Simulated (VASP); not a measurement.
# GaAs (Imm2) in VASP: notebook

The runs below take GaAs through single point, with PBE.

Program: VASP 6.6.1. These are calculated values, not measurements. Logs are shortened: lines on timing, memory, paths and dates and some standing lists are left out, and cuts for length are marked.

## Step 1: The crystal as given

Symmetry: Imm2, No. 44, orthorhombic system. Conventional cell: a = 4.956 Å, b = 5.263 Å, c = 2.970 Å, α = 90.00°, β = 90.00°, γ = 90.00°. Around Ga (site symmetry mm2) lie 4 As at 2.67 to 2.69 Å and 2 Ga at 2.97 Å. As (site symmetry mm2) has 4 Ga at 2.67 to 2.69 Å and 2 As at 2.97 Å as nearest neighbours.

Measurements of this composition are mostly on another form, of space group No. 216.

## Step 2: Single point, PBE (strained and moved within the space group)

INCAR

```
SYSTEM = GaAs
PREC = Accurate ; ENCUT = 520
EDIFF = 1E-6 ; ISMEAR = 0
SIGMA = 0.1 ; LREAL = .False.
LASPH = .True. ; NELM = 100
ALGO = Fast ; ISIF = 2
LWAVE = .False. ; LCHARG = .False.
GGA = PE ; NBANDS = 16
```

KPOINTS

```
Automatic mesh
0
Gamma
  16 16 16
  0 0 0
```

POSCAR

```
GaAs
1.0
   -2.4394172005      2.5219093091      1.4113931598
    2.4394172005     -2.5219093091      1.4113931598
    2.4394172005      2.5219093091     -1.4113931598
Ga As
1 1
Direct
    0.6862475514      0.1862475514      0.5000000000
    0.8682314486      0.8682314486      0.0000000000
```

Potentials or basis: VASP PAW PBE potentials, release 64 (Ga_d, As).

Started as:

```console
cat potpaw_PBE.64/Ga_d/POTCAR potpaw_PBE.64/As/POTCAR > POTCAR
mpirun -np 1 vasp_std > vasp.out
```

OUTCAR:

```text
SYSTEM = GaAs
   PREC = Accurate
   ENCUT = 520
   EDIFF = 1E-6
   ISMEAR = 0
   LREAL = .False.
   LASPH = .True.
   NELM = 100
   ISIF = 2
   GGA = PE

 ion  position               nearest neighbor table
   1  0.686  0.186  0.500-   2 2.49   2 2.49   2 2.68   2 2.68
   2  0.868  0.868  0.000-   1 2.49   1 2.49   1 2.68   1 2.68

  LATTYP: Found a body centered orthorhombic cell.
 ALAT       =     2.8227863196
 B/A-ratio  =     1.7283753882
 C/A-ratio  =     1.7868226805

  Lattice vectors:

 A1 = (   2.4394172005,  -2.5219093091,   1.4113931598)
 A2 = (  -2.4394172005,  -2.5219093091,  -1.4113931598)
 A3 = (   2.4394172005,   2.5219093091,  -1.4113931598)

Analysis of symmetry for initial positions (statically):
=====================================================================
 Subroutine PRICEL returns:
 Original cell was already a primitive cell.

 Routine SETGRP: Setting up the symmetry group for a
 body centered orthorhombic supercell.

 Subroutine GETGRP returns: Found  4 space group operations
 (whereof  4 operations were pure point group operations)
 out of a pool of  8 trial point group operations.

The static configuration has the point symmetry C_2v.

Analysis of symmetry for dynamics (positions and initial velocities):
=====================================================================
 Subroutine PRICEL returns:
 Original cell was already a primitive cell.

 Routine SETGRP: Setting up the symmetry group for a
 body centered orthorhombic supercell.

 Subroutine GETGRP returns: Found  4 space group operations
 (whereof  4 operations were pure point group operations)
 out of a pool of  8 trial point group operations.

The dynamic configuration has the point symmetry C_2v.

 Subroutine INISYM returns: Found  4 space group operations
 (whereof  4 operations are pure point group operations),
 and found     1 'primitive' translations

----------------------------------------------------------------------------------------

                                     Primitive cell

  volume of cell :      34.7315

  direct lattice vectors                    reciprocal lattice vectors
    -2.439417200  2.521909309  1.411393160     0.000000000  0.198262482  0.354259900
     2.439417200 -2.521909309  1.411393160     0.204966990  0.000000000  0.354259900
     2.439417200  2.521909309 -1.411393160     0.204966990  0.198262482  0.000000000

  length of vectors
[... 83 lines left out ...]
   LREAL  =      F    real-space projection
   EDIFFG = 0.1E-04   stopping-criterion for IOM
   NSW    =      0    number of steps for IOM
   IBRION =     -1    ionic relax: 0-MD 1-quasi-New 2-CG
   NFREE  =      0    steps in history (QN), initial steepest desc. (CG)
   ISIF   =      2    stress and relaxation
   ISYM   =      2    0-nonsym 1-usesym 2-fastsym
   POTIM  = 0.5000    time-step for ionic-motion
   TEBEG  =    0.0;   TEEND  =   0.0 temperature during run
   PSTRESS=    0.0 pullay stress
   NELECT =      18.0000    total number of electrons
   NUPDOWN=      -1.0000    fix difference up-down
   EMIN   =  10.00;   EMAX   =-10.00  energy-range for DOS
   EFERMI =   0.00;   METHOD = LEGACY
   ISMEAR =     0;   SIGMA  =   0.10  broadening in eV -4-tet -1-fermi 0-gaus
   EFERMI_NEDOS =   21; number of points for ismear=-14 and -15
   IALGO  =     68    algorithm
   IMIX   =      4    mixing-type and parameters
     AMIX     =   0.40;   BMIX     =  1.00
     AMIX_MAG =   1.60;   BMIX_MAG =  1.00
  volume/ion in A,a.u.               =      17.37       117.19
  Fermi-wavevector in a.u.,A,eV,Ry     =   1.314996  2.484982 23.527397  1.729215
  Thomas-Fermi vector in A             =   2.445210
   LORBIT       =      0    0 simple, 1 ext, 2 COOP (PROOUT), +10 PAW based schemes
   GGA     = PE    functional components
   LHFCALC =     F    Hartree Fock is set to
   AEXX    =    0.0000 exact exchange contribution
   IVDW    =     0    specifies the selected vdW correction
   LEPSILON=     F    determine dielectric tensor
   LRPA    =     F    only Hartree local field effects (RPA)
 non-spin polarized calculation
 RMM-DIIS sequential band-by-band and
 Gauss-broadening in eV      SIGMA  =   0.10
  energy-cutoff  :      520.00
  volume of cell :       34.73
 maximum number of plane-waves:       955
   NGX = 15   NGY = 15   NGZ = 15

 number of electron      18.0000002 magnetization

 Free energy of the ion-electron system (eV)
  ---------------------------------------------------
  ext. energy  EPLUGINS =         0.00000000
  ---------------------------------------------------
  free energy    TOTEN  =        -7.42792859 eV

  energy without entropy =       -7.42369697  energy(sigma->0) =       -7.42581278

 E-fermi :   6.8897     XC(G=0): -11.2252

 val. band max:        6.8888194961   @ k =  -0.2500   0.5000   0.1250
 cond. band min:       6.8946351839   @ k =   0.4375  -0.2500   0.1875
 fundamental gap:      0.0058156879
 Fermi energy:         6.8896572736

 k-point     1 :       0.0000    0.0000    0.0000
  band No.  band energies     occupation
      1      -8.4790      2.00000
      2      -8.2673      2.00000
      3      -8.2651      2.00000
      4      -8.1654      2.00000
      5      -8.1626      2.00000
      6      -7.4764      2.00000
[... 433 lines left out ...]
      3      -8.2603      2.00000
      4      -8.1715      2.00000
      5      -8.1676      2.00000
      6      -7.3102      2.00000
[... 8 lines left out ...]
     15      18.6880      0.00000
     16      18.9256      0.00000

 [... further k-points ...]

------------------------ aborting loop because EDIFF is reached ----------------------------------------

  FORCE on cell =-STRESS in cart. coord.  units (eV):
  Direction    XX          YY          ZZ          XY          YZ          ZX
  --------------------------------------------------------------------------------------
  -------------------------------------------------------------------------------------
  Total        3.9001340      0.9817851      1.5656559      0.0000000      0.0000000      0.0000000
  in kB      179.9146631     45.2901179     72.2243029      0.0000000      0.0000000      0.0000000
  external PRESSURE =      99.1430280 kB  Pullay stress =       0.0000000 kB

 VOLUME and BASIS-vectors are now :
 -----------------------------------------------------------------------------
  energy-cutoff  :      520.00
  volume of cell :       34.73
      direct lattice vectors                 reciprocal lattice vectors
    -2.439417200  2.521909309  1.411393160     0.000000000  0.198262482  0.354259900
     2.439417200 -2.521909309  1.411393160     0.204966990  0.000000000  0.354259900
     2.439417200  2.521909309 -1.411393160     0.204966990  0.198262482  0.000000000

 POSITION                                       TOTAL-FORCE (eV/Angst)
 -----------------------------------------------------------------------------------
      0.00000      2.52191      0.52574        -0.000000      0.000000     -0.252485
      0.00000      0.00000      2.45083         0.000000     -0.000000      0.252485
 -----------------------------------------------------------------------------------
    total drift:                               -0.000000      0.000001     -0.000442

  FREE ENERGIE OF THE ION-ELECTRON SYSTEM (eV)
  ---------------------------------------------------
  free  energy   TOTEN  =        -7.4279285873 eV

  energy  without entropy=       -7.4236969732  energy(sigma->0) =       -7.42581278
```

OSZICAR:

```text
N       E                     dE             d eps       ncg     rms          rms(c)
DAV:   1     0.808842499743E+02    0.80884E+02   -0.86855E+03 20120   0.174E+03
DAV:   2    -0.194940516845E+01   -0.82834E+02   -0.79140E+02 22664   0.325E+02
DAV:   3    -0.742587075567E+01   -0.54765E+01   -0.54485E+01 24296   0.618E+01
DAV:   4    -0.748951485969E+01   -0.63644E-01   -0.63635E-01 23888   0.716E+00
DAV:   5    -0.749023651276E+01   -0.72165E-03   -0.72164E-03 25120   0.721E-01    0.261E+00
RMM:   6    -0.743449466979E+01    0.55742E-01   -0.70447E-02 30330   0.276E+00    0.153E+00
RMM:   7    -0.742845972095E+01    0.60349E-02   -0.15174E-02 29919   0.804E-01    0.538E-01
RMM:   8    -0.742792484528E+01    0.53488E-03   -0.37472E-03 30587   0.568E-01    0.700E-02
RMM:   9    -0.742791824689E+01    0.65984E-05   -0.37802E-04 33009   0.189E-01    0.281E-02
RMM:  10    -0.742792927003E+01   -0.11023E-04   -0.67149E-05 30106   0.833E-02    0.751E-03
RMM:  11    -0.742792858733E+01    0.68270E-06   -0.99181E-06 30256   0.309E-02
   1 F= -.74279286E+01 E0= -.74258128E+01  d E =-.423161E-02
```

stdout:

```text
POSCAR found type information on POSCAR GaAs
 POSCAR found :  2 types and       2 ions
 scaLAPACK will be used
 LDA part: xc-table for (Slater+PW92), standard interpolation
 POSCAR, INCAR and KPOINTS ok, starting setup
 FFT: planning ... GRIDC
 FFT: planning ... GRID_SOFT
 FFT: planning ... GRID
 WAVECAR not read
 entering main loop
WARNING in EDDRMM: call to ZHEGV failed, returncode =   8  4     12
WARNING in EDDRMM: call to ZHEGV failed, returncode =   8  4     15
WARNING in EDDRMM: call to ZHEGV failed, returncode =   8  4     11
```

Run time: 2.9 min. Hardware: 1 thread of Intel Xeon Platinum 8488C (Sapphire Rapids), shared host; peak memory 0.45 GiB.

Results:

```yaml
Free_energy: -7.4279 eV
Pressure: 9.9 GPa
Largest_force: 0.252 eV/Å
Band_gap_on_the_k_mesh: none (metal or under the smearing width)
```

Forces on the atoms (eV/Å):
```
Ga   0.000  0.000 -0.252
As   0.000  0.000  0.252
```

Stress tensor (GPa, compression positive):
```
17.99  0.00  0.00
 0.00  4.53  0.00
 0.00  0.00  7.22
```

Levels at points of the mesh, in eV from the Fermi level:
| k point | band 6 | band 7 | band 8 | band 9 | band 10 | band 11 | band 12 | band 13 |
| --- | --- | --- | --- | --- | --- | --- | --- | --- |
| (0.00, 0.00, 0.00) | -14.37 | -2.95 | -2.95 | -2.28 | 3.56 | 5.21 | 7.83 | 9.72 |
| (0.50, 0.00, 0.00) | -9.98 | -6.52 | -2.42 | -2.25 | -1.52 | 3.08 | 3.55 | 6.41 |
| (0.00, 0.50, 0.00) | -9.99 | -6.70 | -2.78 | -1.62 | -1.55 | 1.98 | 4.67 | 6.26 |
| (0.50, 0.50, 0.00) | -12.73 | -9.50 | -0.57 | 1.97 | 2.64 | 3.10 | 4.73 | 9.12 |
| (0.50, 0.50, 0.50) | -11.11 | -6.41 | -6.40 | -6.37 | 3.61 | 6.57 | 11.46 | 12.58 |

## Step 3: Single point, PBE (strained and moved within the space group)

INCAR

```
SYSTEM = GaAs
PREC     = Accurate       ! precision mode
ENCUT    = 520            ! plane-wave cutoff, eV
EDIFF    = 1E-6           ! SCF threshold, eV
ISMEAR   = 0              ! smearing method
SIGMA    = 0.1            ! smearing width, eV
LREAL    = .False.        ! projectors in reciprocal space
LASPH    = .True.         ! aspherical terms in the spheres
NELM     = 100            ! most SCF steps
ALGO     = Fast           ! electronic algorithm
ISIF     = 2              ! what is computed and relaxed
LWAVE    = .False.        ! write WAVECAR
LCHARG   = .False.        ! write CHGCAR
GGA      = PE             ! functional
NBANDS   = 16             ! bands
```

KPOINTS

```
regular mesh
0
Gamma
  16 16 16
  0 0 0
```

POSCAR

```
GaAs
1.0
   -2.5163606530      2.7514728490      1.5079370015
    2.5163606530     -2.7514728490      1.5079370015
    2.5163606530      2.7514728490     -1.5079370015
Ga As
1 1
Direct
    0.6222672923      0.1222672923      0.5000000000
    0.9322117077      0.9322117077      0.0000000000
```

Potentials or basis: VASP PAW PBE potentials, release 64 (Ga_d, As).

Started as:

```console
cat potpaw_PBE.64/Ga_d/POTCAR potpaw_PBE.64/As/POTCAR > POTCAR
mpirun -np 1 vasp_std > vasp.out
```

OUTCAR:

```text
SYSTEM = GaAs
   PREC = Accurate
   ENCUT = 520
   EDIFF = 1E-6
   ISMEAR = 0
   LREAL = .False.
   LASPH = .True.
   NELM = 100
   ISIF = 2
   GGA = PE

 ion  position               nearest neighbor table
   1  0.622  0.122  0.500-   2 2.68   2 2.68   2 2.81   2 2.81
   2  0.932  0.932  0.000-   1 2.68   1 2.68   1 2.81   1 2.81

  LATTYP: Found a body centered orthorhombic cell.
 ALAT       =     3.0158740030
 B/A-ratio  =     1.6687438868
 C/A-ratio  =     1.8246603447

  Lattice vectors:

 A1 = (   2.5163606530,  -2.7514728490,   1.5079370015)
 A2 = (  -2.5163606530,  -2.7514728490,  -1.5079370015)
 A3 = (   2.5163606530,   2.7514728490,  -1.5079370015)

Analysis of symmetry for initial positions (statically):
=====================================================================
 Subroutine PRICEL returns:
 Original cell was already a primitive cell.

 Routine SETGRP: Setting up the symmetry group for a
 body centered orthorhombic supercell.

 Subroutine GETGRP returns: Found  4 space group operations
 (whereof  4 operations were pure point group operations)
 out of a pool of  8 trial point group operations.

[... 164 lines left out ...]

 E-fermi :   4.8822     XC(G=0): -10.3537

 val. band max:        4.8814253714   @ k =  -0.4375  -0.1250   0.0625
 cond. band min:       4.8837579555   @ k =  -0.2500   0.1875  -0.0000
 fundamental gap:      0.0023325841
 Fermi energy:         4.8822210737

 k-point     1 :       0.0000    0.0000    0.0000
  band No.  band energies     occupation
      1     -10.0973      2.00000
      2      -9.9609      2.00000
      3      -9.9608      2.00000
      4      -9.9333      2.00000
      5      -9.9214      2.00000
      6      -8.0001      2.00000
[... 433 lines left out ...]
      3      -9.9582      2.00000
      4      -9.9365      2.00000
      5      -9.9240      2.00000
      6      -7.8648      2.00000
[... 8 lines left out ...]
     15      15.6641      0.00000
     16      16.0332      0.00000

 [... further k-points ...]

------------------------ aborting loop because EDIFF is reached ----------------------------------------

  FORCE on cell =-STRESS in cart. coord.  units (eV):
  Direction    XX          YY          ZZ          XY          YZ          ZX
  --------------------------------------------------------------------------------------
  -------------------------------------------------------------------------------------
  Total       -0.4387167     -1.7300634     -0.9268319      0.0000000      0.0000000      0.0000000
  in kB      -16.8311380    -66.3729770    -35.5574203      0.0000000      0.0000000      0.0000000
  external PRESSURE =     -39.5871784 kB  Pullay stress =       0.0000000 kB

 VOLUME and BASIS-vectors are now :
 -----------------------------------------------------------------------------
  energy-cutoff  :      520.00
  volume of cell :       41.76
      direct lattice vectors                 reciprocal lattice vectors
    -2.516360653  2.751472849  1.507937001     0.000000000  0.181720855  0.331578839
     2.516360653 -2.751472849  1.507937001     0.198699658  0.000000000  0.331578839
     2.516360653  2.751472849 -1.507937001     0.198699658  0.181720855  0.000000000

 POSITION                                       TOTAL-FORCE (eV/Angst)
 -----------------------------------------------------------------------------------
      0.00000      2.75147      0.36874        -0.000000     -0.000000     -0.088958
      0.00000      0.00000      2.81143         0.000000      0.000000      0.088958
 -----------------------------------------------------------------------------------
    total drift:                               -0.000001      0.000000     -0.000565

  FREE ENERGIE OF THE ION-ELECTRON SYSTEM (eV)
  ---------------------------------------------------
  free  energy   TOTEN  =        -7.5192999783 eV

  energy  without entropy=       -7.5158324185  energy(sigma->0) =       -7.51756620
```

OSZICAR:

```text
N       E                     dE             d eps       ncg     rms          rms(c)
DAV:   1     0.803688004947E+02    0.80369E+02   -0.88277E+03 19904   0.164E+03
DAV:   2    -0.169785041937E+01   -0.82067E+02   -0.78652E+02 22896   0.321E+02
DAV:   3    -0.749552227704E+01   -0.57977E+01   -0.57657E+01 23944   0.623E+01
DAV:   4    -0.757440768385E+01   -0.78885E-01   -0.78826E-01 24680   0.799E+00
DAV:   5    -0.757538596005E+01   -0.97828E-03   -0.97826E-03 24736   0.825E-01    0.197E+00
RMM:   6    -0.752399439748E+01    0.51392E-01   -0.63848E-02 30131   0.254E+00    0.114E+00
RMM:   7    -0.751956639478E+01    0.44280E-02   -0.13288E-02 29673   0.702E-01    0.433E-01
RMM:   8    -0.751926069711E+01    0.30570E-03   -0.40956E-03 29773   0.579E-01    0.706E-02
RMM:   9    -0.751928431785E+01   -0.23621E-04   -0.40133E-04 32087   0.190E-01    0.307E-02
RMM:  10    -0.751930032628E+01   -0.16008E-04   -0.86619E-05 30966   0.944E-02    0.593E-03
RMM:  11    -0.751929997829E+01    0.34799E-06   -0.92686E-06 29881   0.285E-02
   1 F= -.75193000E+01 E0= -.75175662E+01  d E =-.346756E-02
```

stdout:

```text
POSCAR found type information on POSCAR GaAs
 POSCAR found :  2 types and       2 ions
 scaLAPACK will be used
 LDA part: xc-table for (Slater+PW92), standard interpolation
 POSCAR, INCAR and KPOINTS ok, starting setup
 FFT: planning ... GRIDC
 FFT: planning ... GRID_SOFT
 FFT: planning ... GRID
 WAVECAR not read
 entering main loop
```

Run time: 4.2 min. Hardware: 1 thread of Intel Xeon Platinum 8488C (Sapphire Rapids), shared host; peak memory 0.51 GiB.

What came out:

| Quantity | Value |
| --- | --- |
| Free energy | -7.5193 eV |
| Pressure | -4.0 GPa |
| Largest force | 0.089 eV/Å |
| Band gap on the k mesh | none (metal or under the smearing width) |

Forces on the atoms (eV/Å):
```
Ga   0.000  0.000 -0.089
As   0.000  0.000  0.089
```

Levels at points of the mesh, in eV from the Fermi level:
```csv
k point,band 7,band 8,band 9,band 10,band 11,band 12
"(0.00, 0.00, 0.00)",-3.39,-2.39,-1.56,4.05,4.09,6.46
"(0.50, 0.00, 0.00)",-5.73,-1.79,-1.44,-0.76,2.63,2.80
"(0.00, 0.50, 0.00)",-5.42,-2.83,-1.77,-1.61,3.18,4.26
"(0.50, 0.50, 0.00)",-8.18,-0.50,1.68,2.61,2.73,4.06
"(0.50, 0.50, 0.50)",-5.70,-5.17,-4.98,2.97,5.99,9.40
```

## Step 4: Single point, PBE

INCAR

```
  PREC = Accurate
  ENCUT = 520
  EDIFF = 1E-7
  ISMEAR = 0
  SIGMA = 0.1
  LREAL = False
  LASPH = True
  NELM = 100
  ALGO = Normal
  ISIF = 2
  LWAVE = False
  LCHARG = False
  GGA = PE
  NBANDS = 16
```

KPOINTS

```
Automatic mesh
0
Gamma
  8 8 8
```

POSCAR

```
GaAs
1.0
   -2.4780500000      2.6317040000      1.4848330000
    2.4780500000     -2.6317040000      1.4848330000
    2.4780500000      2.6317040000     -1.4848330000
Ga As
1 1
Direct
    0.6020630000      0.1020630000      0.5000000000
    0.9524160000      0.9524160000      0.0000000000
```

Started as:

```console
cat potpaw_PBE.64/Ga_d/POTCAR potpaw_PBE.64/As/POTCAR > POTCAR
mpirun -np 1 vasp_std > vasp.out
```

Wall time 29 s (1 thread of Intel Xeon 6975P-C (Granite Rapids), shared host); peak memory 0.2 GiB.

The run converged. Its results:

* Free energy: -7.6075 eV
* Pressure: -0.1 GPa
* Band gap on the k mesh: none (metal or under the smearing width)

Stress tensor (GPa, compression positive):
```
 0.83  0.00  0.00
 0.00 -0.45  0.00
 0.00  0.00 -0.68
```

Levels at points of the mesh, in eV from the Fermi level:
```csv
k point,band 5,band 6,band 7,band 8,band 9,band 10,band 11,band 12,band 13,band 14
"(0.00, 0.00, 0.00)",-14.85,-13.40,-3.02,-2.28,-1.92,3.99,4.30,7.64,8.61,9.22
"(0.50, 0.00, 0.00)",-14.82,-9.84,-6.20,-1.95,-1.32,-0.83,2.15,3.44,4.92,9.70
"(0.00, 0.50, 0.00)",-14.82,-9.70,-5.73,-2.68,-2.05,-1.88,3.33,4.30,6.99,9.14
"(0.50, 0.50, 0.00)",-14.84,-11.93,-8.61,-0.36,2.01,2.79,2.97,4.11,8.16,9.14
"(0.50, 0.50, 0.50)",-14.84,-10.68,-5.89,-5.64,-5.37,2.85,6.21,10.73,11.13,12.91
```
